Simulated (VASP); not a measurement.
Here is a VASP 6.6.1 calculation.

POSCAR

```
CsI
1.0
    0.0000000000      3.9816709171      3.9816709171
    3.9816709171      0.0000000000      3.9816709171
    3.9816709171      3.9816709171      0.0000000000
Cs I
1 1
Direct
    0.0000000000      0.0000000000      0.0000000000
    0.5000000000      0.5000000000      0.5000000000
```

File INCAR.step1:

```
SYSTEM = CsI
PREC = Accurate ; ENCUT = 520
ISMEAR = 0 ; SIGMA = 0.025
LREAL = .False. ; LASPH = .True.
NELM = 60 ; NBANDS = 15
GGA = PE ; ALGO = Normal
EDIFF = 1E-4 ; LWAVE = .True.
LCHARG = .False.
```

File INCAR.step2:

```
SYSTEM = CsI
PREC = Accurate ; ENCUT = 520
EDIFF = 1E-6 ; ISMEAR = 0
SIGMA = 0.025 ; LREAL = .False.
LASPH = .True. ; NELM = 60
ALGO = Normal ; ISIF = 2
LWAVE = .False. ; LCHARG = .False.
METAGGA = R2SCAN ; LMIXTAU = .True.
NBANDS = 15 ; ISTART = 1
```

KPOINTS

```
Automatic mesh
0
Gamma
  6 6 6
  0 0 0
```

Potentials or basis: VASP PAW PBE potentials, release 64 (Cs_sv, I).

Launch:

```bash
$ cat potpaw_PBE.64/Cs_sv/POTCAR potpaw_PBE.64/I/POTCAR > POTCAR
$ cp INCAR.step1 INCAR
$ mpirun -np 1 vasp_std > vasp.out
$ cp INCAR.step2 INCAR
$ mpirun -np 1 vasp_std > vasp.out
```

What does it give for the pressure?

-0.5 GPa.

Estimate the band gap on the k mesh.

4.32 eV, direct.

Caveat: the PAW data sets were made with another functional, which shifts forces and pressure a little; spin-orbit coupling is left out, which moves the levels of the heavy elements. A k mesh can miss the band edges.

The r2SCAN single point behind this (2 atoms in its input) took 99 s on one MPI rank of Intel Xeon Platinum 8375C (Ice Lake). The host was shared with other jobs.
